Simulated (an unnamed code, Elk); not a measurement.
Te: levels along high-symmetry lines

```yaml
crystal:
  lattice:
    - [4.45800, 0.00000, 0.00000]
    - [-2.22900, 3.86074, 0.00000]
    - [0.00000, 0.00000, 5.92500]
  atoms:
    - { symbol: Te, position: [0.74500, 0.00000, 0.33333] }
    - { symbol: Te, position: [0.00000, 0.74500, 0.66667] }
    - { symbol: Te, position: [0.25500, 0.25500, 0.00000] }
```

Atom numbers follow the list: Te1, Te2, Te3.

The cell is COD entry 1531230, as deposited and not checked against the literature; nothing was relaxed.

No spin–orbit coupling, which matters for the heavy atoms here.

Theory: DFT, PBE, all-electron APW+lo, Dirac cores, scalar-relativistic bands in Elk 11.2.3 with local patches.

Sampling and basis: a Γ-centred 9×9×6 k mesh, Fermi–Dirac smearing of 0.0272 eV, R·Kmax = 8 on the mean sphere radius, lmax = 10, no spin polarisation; the unnamed code's LAPW agrees with Elk's plain run of this crystal within 0.15 eV in the gap (where the two part, Elk's levels and gaps are left out).

Points in fractions of the reciprocal vectors of this cell: Γ (0, 0, 0), M (0.5, 0, 0), K (0.333, 0.333, 0), A (0, 0, 0.5), L (0.5, 0, 0.5), H (0.333, 0.333, 0.5). The path joins them by straight lines in the order Γ–M–K–Γ–A–L–H–A–L; legs that retrace an earlier one aren't tabulated. Energies are in eV from the top of the valence band.

(1) Is there a gap, and where are the band edges?

(2) List the levels between -20 and 10 eV at the symmetry points.

(3) What is the character of the state at the top of the valence band on the path?

(4) What is the character of the state at the bottom of the conduction band on the path?

## Answers

(1) 0.12 eV, indirect from the line L (0.5, 0, 0.5)–H (0.333, 0.333, 0.5) to H (0.333, 0.333, 0.5) (the direct gap is only 0.02 eV larger) (so small a gap may close at points that the mesh and path miss).

(2) 
Γ: -13.76, -10.36 (×2), -3.13, -2.88 (×2), -1.65 (×2), -0.63, 1.08 (×2), 1.77, 4.94 (×2), 5.83, 6.49 (×2), 6.65, 6.69, 7.88 (×2)
M: -12.84, -10.96, -10.10, -4.99, -4.47, -3.47, -3.43, -1.26, -0.91, 1.05, 1.23, 3.17, 3.84, 7.27, 8.78, 8.97, 9.26, 9.31, 9.62
K: -12.70, -10.61 (×2), -4.67 (×2), -3.04 (×2), -2.82, -2.53, 2.90 (×2), 3.35, 4.84, 6.06 (×2), 8.60 (×2), 9.23
A: -12.85 (×2), -8.10, -4.23, -2.68 (×2), -1.37, -1.11 (×2), 0.61, 0.77 (×2), 4.06, 5.45 (×2), 6.94, 7.61 (×2), 8.57, 9.46
L: -12.27, -11.96, -9.74, -5.70, -3.84, -3.71, -2.31, -1.98, -0.24, 0.80, 1.94, 2.60, 4.60, 5.51, 8.17, 8.24, 9.26, 9.44, 9.77, 9.99
H: -12.02 (×2), -9.83, -5.28, -4.96 (×2), -1.19, -0.02 (×2), 0.12, 1.63 (×2), 5.84, 6.60 (×2), 7.02, 7.56 (×2)

(3) Te p 54 %, Te s 5 % inside the spheres, with 39 % between them (or in higher l).

(4) Te p 40 %, Te s 11 %, Te d 2 % inside the spheres, with 46 % between them (or in higher l).

Wall time of the runs with 3 atoms in the input: unnamed code, 2.4 min on one thread (processor not recorded). Some hosts were shared, so the times are rough. The unnamed code was a development build.
